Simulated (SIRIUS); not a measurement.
# ZrN (Fm-3m) in SIRIUS: equation of state, part 2 of 2

SIRIUS 7.10.0. The steps go on from the part before.

## 3. Single point, PBE, 11.68 Å³/atom (volume scaled by 0.96)

File sirius.json:

```json
{
  "control": {
    "processing_unit": "cpu",
    "verbosity": 2,
    "num_bands_to_print": 16,
    "print_forces": true,
    "print_stress": true
  },
  "parameters": {
    "electronic_structure_method": "pseudopotential",
    "xc_functionals": ["XC_GGA_X_PBE", "XC_GGA_C_PBE"],
    "gk_cutoff": 9.2,
    "pw_cutoff": 18.4,
    "ngridk": [10, 10, 10],
    "shiftk": [0, 0, 0],
    "smearing": "fermi_dirac",
    "smearing_width": 0.0018374661,
    "num_bands": 16,
    "num_mag_dims": 0,
    "num_dft_iter": 100,
    "energy_tol": 1e-08,
    "density_tol": 1e-06
  },
  "iterative_solver": {
    "type": "davidson",
    "min_tolerance": 1e-10
  },
  "mixer": {
    "type": "anderson",
    "beta": 0.7,
    "max_history": 8
  },
  "settings": {
    "tol_ne": 1e-10
  },
  "unit_cell": {
    "lattice_vectors": [
      [0.0, 4.287628154902, 4.287628154902],
      [4.287628154902, 0.0, 4.287628154902],
      [4.287628154902, 4.287628154902, 0.0]
    ],
    "atom_coordinate_units": "lattice",
    "atom_types": ["Zr", "N"],
    "atom_files": {
      "N": "N.json",
      "Zr": "Zr.json"
    },
    "atoms": {
      "Zr": [
        [0.5, 0.5, 0.5]
      ],
      "N": [
        [0.0, 0.0, 0.0]
      ]
    }
  }
}
```

Potentials or basis: PseudoDojo 0.4.1 PBE standard (scalar relativistic).

Started as:

```bash
$ upf_to_json N.upf
$ upf_to_json Zr.upf
$ OMP_NUM_THREADS=1 sirius.scf --input=sirius.json --output=out.json --task=0
```

What it wrote:

```text
[info] SIRIUS version : 7.10.0
[info] number of MPI ranks           : 1
[info] MPI grid                      : 1 1
[info] maximum number of OMP threads : 1
[fft] FFT context for density and potential
[fft] =====================================
[fft]   comm size                             : 1
[fft]   plane wave cutoff                     : 18.4
[fft]   grid size                             : 40 40 40   total : 64000
[fft]   grid limits                           : -19 20   -19 20   -19 20
[fft]   number of G-vectors within the cutoff : 8265
[fft]   local number of G-vectors             : 8265
[fft]   number of G-shells                    : 476
[fft] FFT context for coarse grid
[fft] =====================================
[fft]   comm size                             : 1
[fft]   plane wave cutoff                     : 18.4
[fft]   grid size                             : 40 40 40   total : 64000
[fft]   grid limits                           : -19 20   -19 20   -19 20
[fft]   number of G-vectors within the cutoff : 8265
[fft]   local number of G-vectors             : 8265
[fft]   number of G-shells                    : 476
[unit cell] lattice vectors
[unit cell]   a1 :       0.0000000000      4.2876281549      4.2876281549
[unit cell]   a2 :       4.2876281549      0.0000000000      4.2876281549
[unit cell]   a3 :       4.2876281549      4.2876281549      0.0000000000
[unit cell] reciprocal lattice vectors
[unit cell]   b1 :      -0.7327110794      0.7327110794      0.7327110794
[unit cell]   b2 :       0.7327110794     -0.7327110794      0.7327110794
[unit cell]   b3 :       0.7327110794      0.7327110794     -0.7327110794
[unit cell] unit cell volume :       157.64541273 [a.u.^3]
[unit cell] 1/sqrt(omega)    :         0.07964515
[unit cell] MT volume        :         0.00000000 ( 0.00%)
[unit cell] IT volume        :       157.64541273 (100.00%)
[unit cell] number of atom types : 2
[unit cell] type id : 0 symbol : Zr mt_radius :  16.210000 num_atoms : 1
[unit cell] type id : 1 symbol :  N mt_radius :  10.570000 num_atoms : 1
[unit cell] total number of atoms : 2
[unit cell] number of symmetry classes : 2
[unit cell] number of PAW atoms : 0
[... 396 lines left out ...]
[find] total charge          : 17.000000
[find] Energy
[find] --------------------------------------------------------------------------------
[find] valence_eval_sum               :      -0.52293484
[find] <rho|V^{XC}>                   :     -11.83412531
[find] <rho|E^{XC}>                   :     -13.18278150
[find] <mag|B^{XC}>                   :       0.00000000
[find] <rho|V^{H}>                    :      12.89363980
[find] one-electron contribution      :      -1.58244933 (Ha),      -3.16489866 (Ry)
[find] hartree contribution           :       6.44681990
[find] xc contribution                :     -13.18278150
[find] ewald contribution             :     -52.80364831
[find] PAW contribution               :       0.00000000
[find] smearing (-TS)                 :      -0.00022549
[find] SCF correction                 :      -0.00000001
[find] Total energy                   :     -61.12205925 (Ha),    -122.24411849 (Ry)
[find] Free energy (E-TS)             :     -61.12228473 (Ha),    -122.24456946 (Ry)
[find] band gap (eV)                  :       0.00000000
[find] Efermi                         :       0.67730886
[ground_state] === stress tensor components [kbar] ===
[ground_state] === stress_kin ===
[ground_state] -26906.010999    0.000000   -0.000000
[ground_state]     0.000000-26906.010999   -0.000000
[ground_state]    -0.000000   -0.000000-26906.010999
[ground_state] === stress_har ===
[ground_state] -4010.518747    0.000000   -0.000000
[ground_state]     0.000000-4010.518747   -0.000000
[ground_state]    -0.000000   -0.000000-4010.518747
[ground_state] === stress_ewald ===
[ground_state] 32848.757186   -0.000000   -0.000000
[ground_state]    -0.00000032848.757186    0.000000
[ground_state]    -0.000000    0.00000032848.757186
[ground_state] === stress_vloc ===
[ground_state]  3548.096380   -0.000000   -0.000000
[ground_state]    -0.000000 3548.096380    0.000000
[ground_state]    -0.000000    0.000000 3548.096380
[ground_state] === stress_xc ===
[ground_state] -2286.425915    0.000000   -0.000000
[ground_state]     0.000000-2286.425915   -0.000000
[ground_state]    -0.000000   -0.000000-2286.425915
[ground_state] === stress_core ===
[ground_state]  8892.223948   -0.000000   -0.000000
[ground_state]    -0.000000 8892.223948    0.000000
[ground_state]    -0.000000    0.000000 8892.223948
[ground_state] === stress_nonloc ===
[ground_state] -12189.517313    0.000000    0.000000
[ground_state]     0.000000-12189.517313   -0.000000
[ground_state]     0.000000   -0.000000-12189.517313
[ground_state] === stress_us_nl ===
[ground_state] -12189.517313    0.000000    0.000000
[ground_state]     0.000000-12189.517313   -0.000000
[ground_state]     0.000000   -0.000000-12189.517313
[ground_state] === stress_total ===
[ground_state]  -103.395460   -0.000000   -0.000000
[ground_state]    -0.000000 -103.395460    0.000000
[ground_state]    -0.000000    0.000000 -103.395460
[ground_state] ==== total Forces in Ha/bohr =====
[ground_state] atom:    0, force:       0.0000000      0.0000000      0.0000000
[ground_state] atom:    1, force:       0.0000000      0.0000000      0.0000000
[ground_state] ==== ultrasoft contribution from Qij =====
[ground_state] atom:    0, force:       0.0000000      0.0000000      0.0000000
[ground_state] atom:    1, force:       0.0000000      0.0000000      0.0000000
[ground_state] ==== non-local contribution from Beta-projector =====
[ground_state] atom:    0, force:       0.0000000      0.0000000      0.0000000
[ground_state] atom:    1, force:       0.0000000      0.0000000      0.0000000
[ground_state] ==== contribution from local potential =====
[ground_state] atom:    0, force:       0.0000000      0.0000000      0.0000000
[ground_state] atom:    1, force:       0.0000000      0.0000000      0.0000000
[ground_state] ==== contribution from core density =====
[ground_state] atom:    0, force:       0.0000000      0.0000000      0.0000000
[ground_state] atom:    1, force:       0.0000000      0.0000000      0.0000000
[ground_state] ==== Ewald forces from ions =====
[ground_state] atom:    0, force:       0.0000000      0.0000000      0.0000000
[ground_state] atom:    1, force:       0.0000000      0.0000000      0.0000000
[~DFT_ground_state] local op. applied: 26405
[~DFT_ground_state] evp. work count: 6382.12
[~DFT_ground_state] number of iterative solver steps: 1746
```

Run time: 81 s. Hardware: 1 thread of Arm Neoverse N1, shared host; peak memory 0.33 GiB.

What came out:

- Free energy: -1663.2221 eV
- Pressure: 10.3 GPa
- Band gap on the k mesh: none (metal or under the smearing width)

## 4. Single point, PBE, 11.92 Å³/atom (volume scaled by 0.98)

Changes to sirius.json since step 3:

```diff
@@ -37,5 +37,5 @@
     "lattice_vectors": [
-      [0.0, 4.287628154902, 4.287628154902],
-      [4.287628154902, 0.0, 4.287628154902],
-      [4.287628154902, 4.287628154902, 0.0]
+      [0.0, 4.31719893871, 4.31719893871],
+      [4.31719893871, 0.0, 4.31719893871],
+      [4.31719893871, 4.31719893871, 0.0]
     ],
```

Started as:

```bash
$ upf_to_json N.upf
$ upf_to_json Zr.upf
$ OMP_NUM_THREADS=1 sirius.scf --input=sirius.json --output=out.json --task=0
```

Wall time 85 s (1 thread of Arm Neoverse N1, shared host); peak memory 0.33 GiB.

The run converged. Its results:

```
Free energy            : -1663.2446 eV
Pressure               : 4.6 GPa
Band gap on the k mesh : none (metal or under the smearing width)
```

## 5. Single point, PBE, 12.41 Å³/atom (volume scaled by 1.02)

Changes to sirius.json since step 4:

```diff
@@ -37,5 +37,5 @@
     "lattice_vectors": [
-      [0.0, 4.31719893871, 4.31719893871],
-      [4.31719893871, 0.0, 4.31719893871],
-      [4.31719893871, 4.31719893871, 0.0]
+      [0.0, 4.375154833386, 4.375154833386],
+      [4.375154833386, 0.0, 4.375154833386],
+      [4.375154833386, 4.375154833386, 0.0]
     ],
```

Started as:

```bash
$ upf_to_json N.upf
$ upf_to_json Zr.upf
$ OMP_NUM_THREADS=1 sirius.scf --input=sirius.json --output=out.json --task=0
```

Run time: 88 s. Hardware: 1 thread of Arm Neoverse N1, shared host; peak memory 0.33 GiB.

It converged, with:

* Free energy: -1663.2414 eV
* Pressure: -5.3 GPa
* Band gap on the k mesh: none (metal or under the smearing width)

## 6. Single point, PBE, 12.65 Å³/atom (volume scaled by 1.04)

Changes to sirius.json since step 5:

```diff
@@ -37,5 +37,5 @@
     "lattice_vectors": [
-      [0.0, 4.375154833386, 4.375154833386],
-      [4.375154833386, 0.0, 4.375154833386],
-      [4.375154833386, 4.375154833386, 0.0]
+      [0.0, 4.403565725787, 4.403565725787],
+      [4.403565725787, 0.0, 4.403565725787],
+      [4.403565725787, 4.403565725787, 0.0]
     ],
```

Potentials or basis: PseudoDojo 0.4.1 PBE standard (scalar relativistic).

Started as:

```bash
$ upf_to_json N.upf
$ upf_to_json Zr.upf
$ OMP_NUM_THREADS=1 sirius.scf --input=sirius.json --output=out.json --task=0
```

Run time: 90 s. Hardware: 1 thread of Arm Neoverse N1, shared host; peak memory 0.35 GiB.

Results (log left out):

* Free energy: -1663.2189 eV
* Pressure: -9.5 GPa
* Band gap on the k mesh: none (metal or under the smearing width)

## 7. Single point, PBE, 12.90 Å³/atom (volume scaled by 1.06)

Changes to sirius.json since step 6:

```diff
@@ -37,5 +37,5 @@
     "lattice_vectors": [
-      [0.0, 4.403565725787, 4.403565725787],
-      [4.403565725787, 0.0, 4.403565725787],
-      [4.403565725787, 4.403565725787, 0.0]
+      [0.0, 4.431614671384, 4.431614671384],
+      [4.431614671384, 0.0, 4.431614671384],
+      [4.431614671384, 4.431614671384, 0.0]
     ],
```

Started as:

```bash
$ upf_to_json N.upf
$ upf_to_json Zr.upf
$ OMP_NUM_THREADS=1 sirius.scf --input=sirius.json --output=out.json --task=0
```

It took 91 s on 1 thread of Arm Neoverse N1, shared host; peak memory 0.34 GiB.

It converged, with:

```
Free energy            : -1663.1844 eV
Pressure               : -13.2 GPa
Band gap on the k mesh : none (metal or under the smearing width)
```

## 8. Equation of state, PBE

No new run: the results of the series are fitted here.

Results:

| Quantity | Value |
| --- | --- |
| Equilibrium volume | 12.14 Å³/atom |
| Bulk modulus | 248 GPa |
| Pressure derivative of the bulk modulus | 4.3 |

Energy against volume, from the lowest point:
```
volume (Å³/atom)  energy (meV/atom)
          11.437              34.71
          11.680              14.20
          11.924               2.94
          12.167               0.00
          12.410               4.53
          12.654              15.78
          12.897              33.07
```
